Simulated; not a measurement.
## Rb₄CdCl₆ — Rb-85 nuclear quadrupole resonance

Cell: a computed structure from the Materials Project (it need not be an observed phase).

Space group R-3c:H (No. 167); a = 12.5006, c = 15.6132 Å, γ = 120.00°.

| site | Wyckoff | site symmetry | x | y | z |
| --- | --- | --- | --- | --- | --- |
| Rb1 | 6a | 32 | 0.0000 | 0.0000 | 0.7500 |
| Rb3 | 18e | .2 | 0.6667 | 0.7097 | 0.5833 |
| Cd | 6b | -3. | 0.0000 | 0.0000 | 0.5000 |
| Cl | 36f | 1 | 0.5089 | 0.1457 | 0.4322 |

One atom of each set is listed; the run and its k-mesh use a cell of 22 atoms with edges of 8.90, 8.90, 8.90 Å.

Method: Kohn–Sham DFT, PBE, plane waves and PAW, scalar-relativistic, 420 eV cutoff, Γ-centred 3×3×3 k-points, Fermi–Dirac smearing 0.02 eV.

Rb-85: I = 5/2, Q = 276.0 mb (year-2017 value). Static lattice, zero field.

Sites with a gradient: Rb1 (2 atoms; 6 Cl at 3.21 Å); Rb3 (6 atoms; 8 Cl at 3.34–3.49 Å).

**Question.** The simulated spectrum has lines at 2.90, 5.57, 5.72, 11.1 MHz. Sort them into the sets that belong together, and say which site each set most likely comes from.

**Answer.** For I = 5/2 and η = 0 the lines are 3|C_Q|/20 and twice that; η pulls their ratio below 2. Rb1: 5.57, 11.1 MHz (|C_Q| = 37.1 MHz, η = 0.00). Rb3: 2.90, 5.72 MHz (|C_Q| = 19.1 MHz, η = 0.10).

The sites follow from the calculation. An axis of threefold or higher order runs through Rb1, so V_zz lies along it and η is zero. Like point charges on the first shell alone (each adding as 1/d³) would give the same order.

Without spin–orbit coupling (the program notes it for Rb) the gradients can shift by some per cent, and by up to a factor of two, as the program warns.

Run time: the run behind this (22 atoms in its input) took 42 s of wall time on one thread of Arm Neoverse V2. The command was `dft run input.yaml --threads 1 --pin off --max-ram 2560MiB --backend cpu --events-out ev --progress --plain --runs-dir out`. The host was shared with other jobs. The program was a development build.
